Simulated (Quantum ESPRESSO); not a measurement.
LiHg:

```
Hg Li
1.0
     3.28700    0.00000    0.00000
     0.00000    3.28700    0.00000
     0.00000    0.00000    3.28700
Hg Li
1 1
Direct
  0.50000 0.50000 0.50000
  0.00000 0.00000 0.00000
```

Base run:

| Quantity | Value |
| --- | --- |
| Program | Quantum ESPRESSO 7.5 |
| Functional | LDA |
| Potentials or basis | PseudoDojo 0.4.1 SR LDA stringent |
| Cutoff | 1306 eV |
| Density cutoff | 5225 eV |
| k mesh | 8 × 8 × 8 |
| Occupations | fermi-dirac, width 0.05 eV |
| Spin | no spin polarisation |

Its results: band gap on the k mesh none (metal or under the smearing width); pressure -2.9 GPa.

The run is repeated on the same cell with these changes: functional from LDA to AM05; potentials or basis from PseudoDojo 0.4.1 SR LDA stringent to PseudoDojo 0.4.1 SR PBE standard; cutoff from 1306 eV to 1007 eV; density cutoff from 5225 eV to 4027 eV. What comes out?

Band gap on the k mesh none (metal or under the smearing width); pressure -0.1 GPa.

Caveats: spin-orbit coupling is left out, which moves the levels of the heavy elements; the potentials were made for another functional, which shifts forces and pressure (some runs).

Wall time of the runs with 2 atoms in the input: AM05 band structure, 31 s; LDA band structure, 41 s. They ran on one thread of Arm Neoverse V2. The times give a sense of scale, and aren't a controlled comparison. The hosts were shared, so the times are rough.
